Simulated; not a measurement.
The system is YbAl3.

```
Yb Al
1.0
     4.29210    0.00000    0.00000
     0.00000    4.29210    0.00000
     0.00000    0.00000    4.29210
Yb Al
1 3
Direct
  0.00000 0.00000 0.00000
  0.50000 0.00000 0.50000
  0.50000 0.50000 0.00000
  0.00000 0.50000 0.50000
```

The cell comes from a database or a generator and needn't be the stable form of this composition.

Program: an electronic-structure code. Alike in all runs: potentials or basis built-in PAW; cell as given; cutoff (eV) 420.

Order these runs on this cell by their pressure, lowest first.
A. level LDA; spin non-collinear, ferromagnetic start, SOC; k mesh 5 × 5 × 5; smearing fermi-dirac 0.05 eV; points for each segment of the path 14
B. level PBEsol; spin collinear, ferromagnetic start; k mesh 6 × 6 × 6; smearing fermi-dirac 0.05 eV; points for each segment of the path 14
C. level PBE; spin collinear, ferromagnetic start; k mesh 6 × 6 × 6; smearing gaussian 0.028 eV

A (-7.3 GPa), B (-5.0 GPa), C (-2.8 GPa).

Caveats: the starting moments weren't kept; the PAW data sets come from PBE, with cores solved anew for the run's functional, which leaves a small shift of forces and pressure (some runs); the thresholds are loose for stress (some runs).

Cost: 3 timed runs behind this (inputs of 4 atoms) took 1.8 to 66 s of wall time each, on 2 threads of various Arm Neoverse and Intel Xeon processors. The hosts were shared with other jobs. The program was a development build.
